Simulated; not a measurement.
**Cd2TeS: distorted cells**

Level of theory: DFT PBEsol, scalar-relativistic, plane waves, PAW.

Settings: cutoff 420 eV, Γ-centred mesh 12×12×6 on the computed 4-atom cell, Gaussian smearing of 0.10 eV; no spin polarisation.

Reference cell:

```
Cd Te S
1.0
     4.44222    0.00000    0.00000
    -2.22111    3.84707    0.00000
     0.00000    0.00000    7.26964
Cd Te S
2 1 1
Direct
  0.66667 0.33333 0.47354
  0.00000 0.00000 0.02425
  0.00000 0.00000 0.63004
  0.66667 0.33333 0.12016
```

Each variant moves atoms of this cell by the vectors given, if any (Å), and then applies a symmetric strain (tensor components, Cartesian axes). The reference cell isn't relaxed at this level. Energies are per atom at zero smearing, counted from the lowest variant. Pressure is positive in compression.

1. strain (xx yy zz yz xz xy, %) -3.02 -3.02 -0.02 0.00 0.00 0.00; moves: Cd1 (0.000, 0.000, 0.030); Cd2 (0.000, 0.000, -0.057); Te3 (0.000, 0.000, -0.057); S4 (0.000, 0.000, 0.084)
2. strain (xx yy zz yz xz xy, %) 2.37 2.37 -6.63 0.00 0.00 0.00; moves: Cd1 (0.000, 0.000, -0.167); Cd2 (0.000, 0.000, -0.267); Te3 (0.000, 0.000, 0.385); S4 (0.000, 0.000, 0.049)
3. strain (xx yy zz yz xz xy, %) -1.92 -1.92 1.08 0.00 0.00 0.00; moves: Cd1 (0.000, 0.000, 0.148); Cd2 (0.000, 0.000, -0.116); Te3 (0.000, 0.000, -0.180); S4 (0.000, 0.000, 0.149)

| variant | ΔE (meV/atom) | P (GPa) | largest force (eV/Å) | gap on mesh (eV) | space group |
| --- | --- | --- | --- | --- | --- |
| 1 | 0.0 | 0.49 | 0.69 | 0.10 | P3m1 |
| 2 | ? | ? | ? | ? | ? |
| 3 | 66.7 | -0.11 | 1.40 | 0.36 | P3m1 |

Q: Give the withheld rows.

A:
| variant | ΔE (meV/atom) | P (GPa) | largest force (eV/Å) | gap on mesh (eV) | space group |
| --- | --- | --- | --- | --- | --- |
| 2 | 1017.0 | 12.62 | 16.22 | 0.51 | P3m1 |

Spin-orbit coupling is left out, which matters for the bands of heavy elements. Some atoms are far too close here, so the PAW spheres overlap strongly and the numbers are rough.

Time and hardware: 3 timed runs behind this (PBEsol single point; inputs of 4 atoms) needed 13 to 18 s of wall time each, on one thread (processor not recorded). Launch command: `dft run input.yaml --threads 1 --pin off --max-ram 1331MiB --backend cpu --events-out ev --progress --plain --runs-dir out`. The program was a development build.
